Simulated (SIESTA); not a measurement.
YN:

```xyz
2
Lattice="0.0000 2.4385 2.4385 2.4385 0.0000 2.4385 2.4385 2.4385 0.0000" Properties=species:S:1:pos:R:3 pbc="T T T"
Y     0.0000    0.0000    0.0000
N     2.4385    2.4385    2.4385
```

* Program: SIESTA 5.4.2
* Task: single point
* Functional: PBE
* Potentials or basis: PseudoDojo 0.4 standard (PBE files)
* Basis: DZP (energy shift 0.003 Ry; two zetas on semicore shells)
* Grid cutoff: 800 Ry
* Energy shift: 0.003 Ry
* k mesh: 9 × 9 × 9
* Occupations: fermi-dirac, width 0.05 eV
* Spin: no spin polarisation

On this cell: pressure 4.6 GPa; largest force zero by symmetry; band gap on the k mesh 0.12 eV, indirect (least direct gap 0.55 eV).

The same run follows on a disturbed copy (atoms moved at random, drawn with an rms of 0.05 Å):

```xyz
2
Lattice="0.0000 2.4385 2.4385 2.4385 0.0000 2.4385 2.4385 2.4385 0.0000" Properties=species:S:1:pos:R:3 pbc="T T T"
Y    -0.0001    0.0723   -0.0143
N     2.4711    2.4349    2.4272
```

What does the disturbed cell give?

The energy moves by +3.9 meV/atom; pressure 4.9 GPa; largest force 0.223 eV/Å; band gap on the k mesh 0.23 eV, indirect (least direct gap 0.61 eV).

Forces in eV/Å, atoms in the order of the input:
```
Y    0.076 -0.209  0.006
N   -0.074  0.210 -0.006
```

Stress tensor (GPa, compression positive):
```
4.58 0.09 0.00
0.09 5.73 0.03
0.00 0.03 4.36
```

Caveats: an odd mesh through Γ misses points on the zone boundary, where band edges often lie; the basis of atomic orbitals isn't converged, which shifts pressures, moduli and gaps.

Run times: of two timed runs behind this (PBE single point; inputs of 2 atoms), the shorter needed 72 s of wall time and the longer 77 s, on one thread of Arm Neoverse V1. Launch command: `siesta < YN.fdf > YN.out 2>&1`. The hosts were shared with other jobs.
